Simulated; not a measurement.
Wanted: the native input for a run.

```
Task                : band structure
Functional          : PBEsol
Potentials or basis : all-electron LAPW, scalar-relativistic
Cutoff              : 260 eV (chosen from the basis error)
Basis error allowed : 0.002 eV/atom
k mesh              : 11 × 11 × 3
Occupations         : fermi-dirac, width 0.05 eV
Spin                : no spin polarisation
```

NbRu3:

```xyz
4
Lattice="2.7751 0.0000 0.0000 -1.3875 2.4033 0.0000 0.0000 0.0000 9.0133" Properties=species:S:1:pos:R:3 pbc="T T T"
Ru    0.0000    1.6022    2.1190
Ru    0.0000    1.6022    6.8943
Ru    0.0000    0.0000    0.0000
Nb    0.0000    0.0000    4.5066
```

The cell comes from a database or a generator and needn't be the stable form of this composition.

One way to write it, as run:

input.yaml

```yaml
crystal:
  lattice:
    - [2.7750604702, 0.0, 0.0]
    - [-1.3875302351, 2.4032728643, 0.0]
    - [0.0, 0.0, 9.013267]
  atoms:
    - { symbol: Ru, position: [0.3333333333, 0.6666666667, 0.235094] }
    - { symbol: Ru, position: [0.3333333333, 0.6666666667, 0.764906] }
    - { symbol: Ru, position: [0.0, 0.0, 0.0] }
    - { symbol: Nb, position: [0.0, 0.0, 0.5] }
kpoints:
  mp_grid: { grid: [11, 11, 3] }
  band_path:
    path:
      - [0.0, 0.0, 0.0]
      - [0.5, 0.0, 0.0]
      - [0.3333333333, 0.3333333333, 0.0]
      - [0.0, 0.0, 0.0]
      - [0.0, 0.0, 0.5]
      - [0.5, 0.0, 0.5]
      - [0.3333333333, 0.3333333333, 0.5]
      - [0.0, 0.0, 0.5]
    npoints: 6
scf:
  occupations: { method: fermi_dirac, width: 0.05 }
hamiltonian:
  xc: pbesol
  pseudopotentials: { kind: all_electron, lapw: { basis_error: 0.002 } }
output:
  forces: true
  stress: true
  eigenvalues: true
```

Potentials or basis: all-electron LAPW, scalar-relativistic.

The run is started by

```sh
$ dft run input.yaml --threads 2 --pin off --max-ram 8192MiB --backend cpu --events-out ev --progress --plain --runs-dir out
```

Results of the run:

```json
{"Pressure": "-12.3 GPa", "Largest force": "0.281 eV/Å", "Band gap along the path": "none (metal or under the smearing width)"}
```

Run time: 52 s on 2 threads of Arm Neoverse V2, with other jobs on the host, peak memory 0.51 GiB.
